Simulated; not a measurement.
Method: DFT PBE, scalar-relativistic, plane waves, PAW. Settings: cutoff 420 eV, Γ-centred meshes no coarser than 0.19 Å⁻¹ for metals and 0.3 Å⁻¹ for insulators (2π included), Gaussian smearing.

Temperature and zero-point effects are left out. Only the structures computed here compete, so a lower one can exist. Weakly bound directions are ill-defined at this level, which has no dispersion term (In2Se3 P-3m1). No run is spin-polarised.

(1) Order these relaxed structures of In₂Se₃ by energy, lowest first, with the energy over the lowest of them.
A.

```cif
data_structure
_symmetry_space_group_name_H-M 'P-3m1'
_symmetry_Int_Tables_number 164
_cell_length_a 4.0112
_cell_length_b 4.0112
_cell_length_c 10.5859
_cell_angle_alpha 90.000
_cell_angle_beta 90.000
_cell_angle_gamma 120.000
_cell_volume 147.51
loop_
_atom_site_label
_atom_site_type_symbol
_atom_site_symmetry_multiplicity
_atom_site_Wyckoff_symbol
_atom_site_fract_x
_atom_site_fract_y
_atom_site_fract_z
_atom_site_occupancy
In1 In 2 d 0.66667 0.33333 0.82195 1
Se1 Se 1 a 0.00000 0.00000 0.00000 1
Se2 Se 2 d 0.66667 0.33333 0.30494 1
```

B.

```cif
data_structure
_symmetry_space_group_name_H-M 'P6_1'
_symmetry_Int_Tables_number 169
_cell_length_a 7.3487
_cell_length_b 7.3487
_cell_length_c 19.9437
_cell_angle_alpha 90.000
_cell_angle_beta 90.000
_cell_angle_gamma 120.000
_cell_volume 932.73
loop_
_atom_site_label
_atom_site_type_symbol
_atom_site_symmetry_multiplicity
_atom_site_Wyckoff_symbol
_atom_site_fract_x
_atom_site_fract_y
_atom_site_fract_z
_atom_site_occupancy
In1 In 6 a 0.33878 0.98932 0.00116 1
In2 In 6 a 0.99836 0.69701 0.47175 1
Se1 Se 6 a 0.68061 0.02417 0.63492 1
Se2 Se 6 a 0.62990 0.66991 0.45103 1
Se3 Se 6 a 0.93437 0.27048 0.82905 1
```

## Answers

(1) B (0 meV/atom), A (49 meV/atom).

Cost: 5 of the runs behind this (PBE cell relaxation) took 77 s to 9.8 min of wall time each (median 2.2 min), on 1 to 4 threads of various AMD EPYC and Intel Xeon processors (where recorded). Launch command of the longest: `dft run input.yaml --threads 4 --pin off --max-ram 10240MiB --backend cpu --events-out ev --progress --plain --runs-dir out`. Some hosts were shared, so the times are rough. The program was a development build.
